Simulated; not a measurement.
A 2-atom cell of SnS started from a crystallographic database: a single-point calculation in a PAW code (Hartree-Fock). The geometry is the r2SCAN+rVV10 minimum.

Input file:
```yaml
crystal:
  lattice:
    - [0.0, 2.888428336, 2.888428336]
    - [2.888428336, 0.0, 2.888428336]
    - [2.888428336, 2.888428336, 0.0]
  atoms:
    - { symbol: Sn, position: [0.5, 0.5, 0.5] }
    - { symbol: S, position: [0.0, 0.0, 0.0] }
kpoints:
  mp_grid: { grid: [6, 6, 6] }
  band_path:
    path:
      - [0.0, 0.0, 0.0]
      - [0.5, 0.0, 0.5]
      - [0.625, 0.25, 0.625]
      - [0.375, 0.375, 0.75]
      - [0.5, 0.5, 0.5]
      - [0.5, 0.25, 0.75]
      - [-0.061198, -0.053223, 0.47819]
      - [-0.0625, -0.0507, 0.477214]
      - [0.5, 0.475, 0.525]
    npoints: 1
hamiltonian:
  xc: hf
scf:
  occupations: { method: fixed }
  n_extra_bands: 4
output:
  forces: true
  stress: true
  eigenvalues: true
```

Run as `dft run input.yaml --threads 2 --pin off --max-ram 2211MiB --backend cpu --events-out ev --progress --plain --runs-dir out`.

The output, standing remarks left out:
```
Functional definition: HF
  exchange = exact_x
  correlation = 0
Crystal: 2 atoms, lattice volume = 48.196 Å³
Basis set: ecut = 420 eV, 941 PW (Γ)
Bands: 14, of which v1, the nominal top of the filled ones, is band 10 counted from 1 (9 counted from 0)
Symmetry: 48 space group operations
Space group: Fm-3m (ITA 225)
k-points: 16 of 216
[warm-up without exact exchange]
SCF iter   1: HF=-6836.550506 eV  Δρ=5.67e-3  dr2=1.80e-2
SCF iter   2: HF=-6836.547433 eV  Δρ=2.10e-3  dr2=3.04e-3
SCF iter   3: HF=-6836.546875 eV  Δρ=1.06e-3  dr2=4.21e-4
SCF iter   4: HF=-6836.547001 eV  Δρ=1.86e-4  dr2=1.60e-5
SCF 1 stopped early in 4 iterations: F = -6836.547009 eV  dr2 = 1.60e-5
[exact exchange on]
SCF iter   1: HF=-6852.423786 eV  Δρ=1.29e-2  dr2=6.30e-2
SCF iter   2: HF=-6852.383524 eV  Δρ=4.72e-3  dr2=9.97e-2
SCF iter   3: HF=-6852.617709 eV  Δρ=5.66e-3  dr2=3.76e-2
SCF iter   4: HF=-6852.645846 eV  Δρ=3.10e-3  dr2=2.11e-2
SCF iter   5: HF=-6852.712932 eV  Δρ=7.52e-4  dr2=8.03e-4
SCF iter   6: HF=-6852.714146 eV  Δρ=6.02e-4  dr2=2.99e-4
SCF 2 stopped early in 6 iterations: F = -6852.713972 eV  dr2 = 2.99e-4
hybrid outer 1: dexx = +5.476e-1 eV, tail = 8.95e-3 eV
SCF iter   1: HF=-6852.699015 eV  Δρ=5.28e-4  dr2=1.51e-4
SCF iter   2: HF=-6852.699385 eV  Δρ=3.74e-4  dr2=5.14e-5
SCF iter   3: HF=-6852.699405 eV  Δρ=8.55e-5  dr2=9.59e-6
SCF iter   4: HF=-6852.699403 eV  Δρ=1.54e-5  dr2=1.16e-7
SCF 3 stopped early in 4 iterations: F = -6852.699403 eV  dr2 = 1.16e-7
hybrid outer 2: dexx = +3.730e-4 eV, tail = 2.20e-5 eV, Δε = 6.27e-2 eV
SCF iter   1: HF=-6852.699322 eV  Δρ=4.33e-5  dr2=1.42e-6
SCF iter   2: HF=-6852.699324 eV  Δρ=2.65e-5  dr2=4.14e-7
SCF iter   3: HF=-6852.699324 eV  Δρ=8.72e-6  dr2=1.09e-7
SCF iter   4: HF=-6852.699324 eV  Δρ=5.11e-6  dr2=2.32e-8
SCF iter   5: HF=-6852.699324 eV  Δρ=6.09e-7  dr2=5.07e-10
SCF 4 converged in 5 iterations: F = -6852.699324 eV  dr2 = 5.07e-10
hybrid outer 3: dexx = +3.051e-6 eV, tail = 1.94e-7 eV, Δε = 1.55e-3 eV
SCF iter   1: HF=-6852.699323 eV  Δρ=2.49e-6  dr2=5.81e-9
SCF iter   2: HF=-6852.699324 eV  Δρ=1.54e-6  dr2=1.19e-9
SCF 5 converged in 2 iterations: F = -6852.699324 eV  dr2 = 1.19e-9
hybrid outer 4: dexx = +1.654e-8 eV, tail = 3.64e-9 eV, Δε = 2.30e-4 eV, ΔF = 1.16e-29 eV/Å
NSCF: frozen V_eff on 9 k-points
Free energy (F): -6852.699323 eV
Fermi energy:    9.176909 eV
--- Stress (GPa, compression-positive) ---
        9.972703       0.000000       0.000000
        0.000000       9.972703       0.000000
        0.000000       0.000000       9.972703
  P = ⅓ Tr σ = 9.9727 GPa (99.727 kbar)
```

bands.tsv, columns around the gap (it counts bands from 0):
```tsv
# k_distance	band_5	band_6	band_7	band_8	band_9	band_10	band_11	band_12	band_13
# fermi_ev = 9.176909
# [0, 0, 0] at k_distance = 0.000000
# [0.5, 0, 0.5] at k_distance = 1.087648
# [0.625, 0.25, 0.625] at k_distance = 1.472189
# [0.375, 0.375, 0.75] at k_distance = 2.138235
# [0.5, 0.5, 0.5] at k_distance = 2.804280
# [0.5, 0.25, 0.75] at k_distance = 3.573363
# [-0.061198, -0.053223, 0.47819] at k_distance = 4.438061
# [-0.0625, -0.0507, 0.477214] at k_distance = 4.444587
# [0.5, 0.475, 0.525] at k_distance = 5.579987
# levels_relative_to = fermi_ev
0.000	-22.094	-7.418	-5.812	-5.812	-5.812	9.899	9.899	9.899	10.503
1.088	-20.071	-10.311	-9.322	-7.704	-7.704	6.819	10.859	10.859	11.027
1.472	-20.087	-11.629	-9.727	-7.000	-4.887	7.268	8.160	10.105	10.361
2.138	-20.087	-11.629	-9.727	-7.000	-4.887	7.268	8.160	10.105	10.361
2.804	-20.574	-13.469	-5.539	-5.539	0.000	3.465	4.983	4.983	13.545
3.573	-20.033	-11.343	-9.178	-9.178	-3.095	5.611	9.145	9.145	13.082
4.438	-20.558	-13.406	-5.809	-5.581	-0.461	3.687	5.076	5.570	13.352
4.445	-20.557	-13.408	-5.804	-5.585	-0.461	3.687	5.081	5.560	13.355
5.580	-20.561	-13.440	-5.678	-5.577	-0.278	3.598	5.055	5.298	13.442
```
In order the rows are Γ, X, U, K, L, W, (-0.061, -0.053, 0.478), (-0.062, -0.051, 0.477), L–W (0.10).

With Hartree-Fock the gap is 3.47 eV and direct, at L. Edges are sought over the mesh and the listed points. At this geometry Hartree-Fock finds +10.0 GPa, compression counted positive: its own equilibrium volume is larger. The stress of a hybrid is loosely converged here.

(Simulation; spin polarisation is off.)

Spin-orbit coupling is left out, which matters wherever the heavy atoms make up the band edges.

The meshes of the hybrids are coarse, so their gaps aren't converged to the digits shown.

Cost: 4 timed runs behind this (inputs of 2 atoms) took 1.1 to 65 s of wall time each, on 2 threads (processor not recorded). For example: r2SCAN+rVV10 relaxation, 9.5 s. The program was a development build.
